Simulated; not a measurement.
**Varying the input for NaCl**

All trials start from this input:

```yaml
crystal:
  lattice:
    - [3.50219, 0.0, 0.0]
    - [0.0, 3.50219, 0.0]
    - [0.0, 0.0, 3.50219]
  atoms:
    - { symbol: Na, position: [0.0, 0.0, 0.0] }
    - { symbol: Cl, position: [0.5, 0.5, 0.5] }
basis:
  ecutwfc: 420
kpoints:
  mp_grid: { grid: [4, 4, 4] }
hamiltonian:
  xc: pbe
scf:
  occupations: { method: gaussian, width: 0.1 }
output:
  forces: true
  stress: true
  eigenvalues: true
```

Command:

```bash
dft run input.yaml --threads 1 --pin off --max-ram 1331MiB --backend cpu --events-out ev --progress --plain --runs-dir out
```

The run converges in 7 SCF iterations on 10 irreducible k-points: pressure 0.21 GPa, gap on the sampled k-points 3.97 eV.

The inputs are trials, many of them unsound on purpose. Their numbers show the effect of the settings and aren't properties of the material. Each trial's input is given as a difference from the reference's; energies are extrapolated to zero smearing where there is one, and pressure is positive in compression. Charged cells sit in a uniform background, and their pressures hang on that convention.

**Question.** Trial 1 (origin moved):

```diff
 crystal:
   atoms:
-    - { symbol: Na, position: [0.0, 0.0, 0.0] }
-    - { symbol: Cl, position: [0.5, 0.5, 0.5] }
+    - { symbol: Na, position: [0.562, 0.451, 0.603] }
+    - { symbol: Cl, position: [1.062, 0.951, 1.103] }
+total_charge: -0.5
 basis:
+  ecutrho_ratio: 2
 scf:
+  eigensolver: { kind: davidson }
+  convergence: { dr2_threshold: "1e-4 eV" }
+  max_iter: 66
```

What happens?

**Answer.** The run converges in 6 SCF iterations on 10 irreducible k-points: pressure 0.60 GPa (with the neutralising background of the charged cell), no gap. It warns that the density cutoff lies under the recommended one; that the SCF threshold is loose for the forces; that the SCF threshold is loose for the stress.

**Question.** Trial 2:

```diff
 hamiltonian:
+  hubbard: { sites: [{ species: Cl, l: p, u_eff: 1.9 }] }
```

How does this run end?

**Answer.** The run converges in 7 SCF iterations on 10 irreducible k-points: pressure 0.16 GPa, gap on the sampled k-points 4.76 eV. Under a U the state reached may not be the lowest.

**Question.** Trial 3:

```diff
 basis:
-  ecutwfc: 420
+  ecutwfc: 250
 kpoints:
-  mp_grid: { grid: [4, 4, 4] }
+  mp_grid: { grid: [2, 5, 4] }
```

How does this run end?

**Answer.** The run converges in 6 SCF iterations on 18 irreducible k-points: energy 322 meV per atom above the reference, pressure 1.17 GPa (unreliable at so low a cutoff), gap on the sampled k-points 3.90 eV. It warns that the cutoff lies under the recommended one, 420 eV for these potentials; that the mesh lowers the symmetry.

**Question.** Trial 4:

```diff
 basis:
-  ecutwfc: 420
+  ecutwfc: 300
 hamiltonian:
-  xc: pbe
+  xc: pbesol
 scf:
+  mixing: { ndim: 3, preconditioner: kerker }
+  max_iter: 53
+magnetization:
+  spin_polarized: true
+  initial_magnetization: 2.0
+  spin_locking: { lock_magnetization: hard }
```

What does the program give?

**Answer.** The run converges in 10 SCF iterations on 10 irreducible k-points: pressure 9.86 GPa, cell moment 2.00 μB. It warns that the cutoff lies under the recommended one, 420 eV for these potentials; that the SCF threshold is loose for the stress.

**Question.** Trial 5:

```diff
 kpoints:
-  mp_grid: { grid: [4, 4, 4] }
+  mp_grid: { grid: [1, 1, 3], shift: [0.25, 0.25, 0.25] }
 scf:
+  n_extra_bands: 1
+relax:
+  adjacent_minimum: "off"
+  f_tol: 0.03
+  max_steps: 5
```

What happens?

**Answer.** The relaxation ends after 1 step and 6 SCF iterations, 0.00 meV per atom in free energy under its start, at 21.48 Å³/atom: energy 153 meV per atom below the reference, pressure -2.22 GPa, gap on the sampled k-points 7.01 eV. It warns that the SCF threshold is loose for the stress; that the mesh lowers the symmetry.

**Question.** Trial 6 (volume scaled):

```diff
 crystal:
   lattice:
-    - [3.50219, 0.0, 0.0]
-    - [0.0, 3.50219, 0.0]
-    - [0.0, 0.0, 3.50219]
+    - [3.8222652411, 0.0, 0.0]
+    - [0.0, 3.8222652411, 0.0]
+    - [0.0, 0.0, 3.8222652411]
 basis:
+  ecutrho_ratio: 3
 scf:
-  occupations: { method: gaussian, width: 0.1 }
+  occupations: { method: tetrahedron }
```

How does this run end?

**Answer.** The run converges in 8 SCF iterations on 10 irreducible k-points: energy 89.9 meV per atom above the reference, pressure -3.62 GPa, gap on the sampled k-points 3.26 eV. It warns that the printed bands weren't solved further after the SCF; that the density cutoff lies under the recommended one; that forces and stress under tetrahedra may miss the energy's slope.

**Question.** Trial 7 (origin moved):

```diff
 crystal:
   atoms:
-    - { symbol: Na, position: [0.0, 0.0, 0.0] }
-    - { symbol: Cl, position: [0.5, 0.5, 0.5] }
+    - { symbol: Na, position: [0.034, 0.785, 0.437] }
+    - { symbol: Cl, position: [0.534, 1.285, 0.937] }
 basis:
-  ecutwfc: 420
+  ecutwfc: 510
+  precision: f64
 hamiltonian:
+  dispersion: none
 scf:
-  occupations: { method: gaussian, width: 0.1 }
+  occupations: { method: fermi_dirac }
+  max_iter: 80
+  convergence: { dr2_threshold: "1e-4 eV" }
```

How does this run end?

**Answer.** The run converges in 6 SCF iterations on 10 irreducible k-points: pressure 0.21 GPa, gap on the sampled k-points 3.97 eV. It warns that the SCF threshold is loose for the forces; that the SCF threshold is loose for the stress.

**Question.** Trial 8:

```diff
 kpoints:
-  mp_grid: { grid: [4, 4, 4] }
+  mp_grid: { grid: [2, 2, 2] }
 hamiltonian:
-  xc: pbe
+  xc: lc_wpbe
 scf:
+  max_iter: 30
+  convergence: { dr2_threshold: "1e-5 eV" }
```

What does the program give?

**Answer.** The run converges in 10 SCF iterations on 4 irreducible k-points: pressure 2.56 GPa, gap on the sampled k-points 10.93 eV. It warns that the SCF threshold is loose for the forces; that the threshold of exact exchange is loose for the stress; that the SCF threshold is loose for the stress.

**Question.** Trial 9:

```diff
 kpoints:
-  mp_grid: { grid: [4, 4, 4] }
+  mp_grid: { grid: [4, 4, 4], shift: [0.5, 0.5, 0] }
 hamiltonian:
-  xc: pbe
+  xc: rpbe
```

How does this run end?

**Answer.** The run converges in 6 SCF iterations on 9 irreducible k-points: pressure 1.89 GPa, gap on the sampled k-points 5.19 eV. It warns that the mesh lowers the symmetry.

**Question.** Trial 10:

```diff
 crystal:
   lattice:
-    - [3.50219, 0.0, 0.0]
-    - [0.0, 3.50219, 0.0]
-    - [0.0, 0.0, 3.50219]
+    - [3.4258235188, 0.0, 0.0]
+    - [0.0, 3.4258235188, 0.0]
+    - [0.0, 0.0, 3.4258235188]
 basis:
+  xc_grid: 2
 hamiltonian:
-  xc: pbe
+  xc: pbesol
 scf:
+  max_iter: 4
```

What happens?

**Answer.** The run stops unconverged after 4 SCF iterations:

```text
Error: did not converge after 4 iterations: dr2 = 5.25e-5 (threshold 1.00e-7), under the density mixer `msr1`, which `scf.mixing.algorithm: auto` chose by the deck's other keys (type `scf.mixing.algorithm: msr1` to keep it); raise `scf.max_iter`, which need not help a stalled SCF …
```

Next try, with these keys changed back:

```diff
 scf:
-  max_iter: 4
+  max_iter: 90
```

The run converges in 6 SCF iterations on 10 irreducible k-points: pressure 0.70 GPa, gap on the sampled k-points 4.05 eV.

Time and hardware: 12 timed runs behind this (inputs of 2 atoms; 1 unconverged or failed) lasted 1.1 to 14 s of wall time each (median 2.3 s), on one thread (processor not recorded). Among them: RPBE single point, 1.6 s; PBEsol single point (2 runs), 2 to 2.4 s each; PBE relaxation, 2.2 s; PBE single point (5 runs), 1.1 to 3 s each; PBE+U single point, 3.5 s; LC-wPBE single point, 14 s. The times give a sense of scale, and aren't a controlled comparison. The program was a development build.
